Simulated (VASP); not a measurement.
Runs of VASP 6.6.1 on SrCrO3. Symmetry: Pm-3m, No. 221, cubic system. The conventional cell has a = 3.893 Å, b = 3.893 Å, c = 3.893 Å, α = 90.00°, β = 90.00°, γ = 90.00°. Sr (site symmetry m-3m) is surrounded by 12 O at 2.75 Å. Cr (site symmetry m-3m) has 6 O at 1.95 Å as nearest neighbours. O (site symmetry 4/mmm) has 2 Cr at 1.95 Å as nearest neighbours. The cell comes from a database or a generator and needn't be the stable form of this composition.

```csv
task,level,potentials or basis,spin,U,cell,cutoff (eV),smearing,LDAUTYPE,hund's J,other keys,gap on the mesh (eV),pressure (GPa),moment (μB)
single point,PBEsol+D4+U,"VASP PAW PBE potentials, release 54 (Sr_sv, Cr_pv, O)","collinear, ferromagnetic start",Cr d U = 7 eV,cell strained at random at fixed volume,520,fermi-dirac 0.1 eV,-,-,-,none,0.9,2.05
single point,LDA+U,"VASP PAW LDA potentials, release 64 (Sr_sv, Cr_pv, O)","collinear, ferromagnetic start",Cr d U = 6.2 eV,as given,520,gaussian 0.1 eV,-,-,-,none,-6.5,2.00
optical spectrum,RPBE+D3+U,"VASP PAW PBE potentials, release 64 (Sr_sv, Cr_pv, O)","collinear, random start","Cr d U = 7 eV, J = 1.0 eV",as given,520,tetrahedron,1,1,-,none,11.0,2.00
density of states,r2SCAN+rVV10+U,"VASP PAW PBE potentials, release 64 (Sr_sv, Cr, O)","collinear, ferromagnetic start","Cr d U = 5 eV, J = 0.5 eV",volume scaled by 1.25,500,tetrahedron,2,0.5,NBANDS = 21,none,(a),2.00
```

Alike in all rows: k mesh 7 × 7 × 7.

Task: Fill in the values left out.

Result: (a) -19.4.

Caveats: a cell with one magnetic atom can't hold antiferromagnetic order, which such compounds often take; the PAW data sets were made with another functional, which shifts forces and pressure a little (some runs); pairwise dispersion overbinds metals, which lowers pressure and volume (some runs); tetrahedron occupations give inexact forces and stress in metals (some runs).

A k mesh can miss the band edges, and the runs leave out spin-orbit coupling on Sr.

A gap of «none» marks a metal or a gap under the smearing width.

The runs don't all hold the same shells in valence.

Runs at the PBE level aren't shown here.

Time and hardware: 4 timed runs behind this (inputs of 5 atoms) took 57 s to 7.4 min of wall time each, on one MPI rank of Intel Xeon 6975P-C (Granite Rapids). Among them: LDA+U single point, 57 s; PBEsol+D4+U single point, 7.4 min. Each time covers all that its run computed. The hosts were shared, so the times are rough.
